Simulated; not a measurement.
## Single run: ScAs

input.yaml:

```yaml
crystal:
  lattice:
    - [0.0, 2.784682, 2.784682]
    - [2.784682, 0.0, 2.784682]
    - [2.784682, 2.784682, 0.0]
  atoms:
    - { symbol: Sc, position: [0.0, 0.0, 0.0] }
    - { symbol: As, position: [0.5, 0.5, 0.5] }
  symmetry: { tolerance: 0.0003 }
kpoints:
  mp_grid: { grid: [6, 6, 6], shift: [0, 0, 0] }
magnetization:
  spin_polarized: false
scf:
  occupations: { method: gaussian, width: 0.0799 }
  max_iter: 100
hamiltonian:
  pseudopotentials: { kind: paw }
  xc: r2scan
basis:
  ecutwfc: "400 K"
output:
  forces: true
  stress: true
  eigenvalues: true
```

The command:

```bash
dft run input.yaml --threads 1 --pin off --max-ram 2560MiB --backend cpu --events-out ev --progress --plain --runs-dir out
```

Origin of the cell: a database entry, scaled a little.

Output:

```
Error: inconsistent input (basis.ecutwfc, kpoints): the smallest per-k basis holds n_pw = 0 plane waves (k-point 1, counted from 0 among those solved) but the deck needs at least 14 band(s) per channel, and no run solves more bands than the smallest per-k basis has plane waves; raise basis.ecutwfc until the smallest per-k basis, which caps the automatic band count, holds at least 14 plane waves
```

Q: What is wrong with this input?

A: It holds a cutoff in the wrong unit: `basis.ecutwfc` typed as "400 K". The program refused the input.

Cost: the run behind this (2 atoms in its input) lasted 0.42 s of wall time on one thread (processor not recorded). The program was a development build.
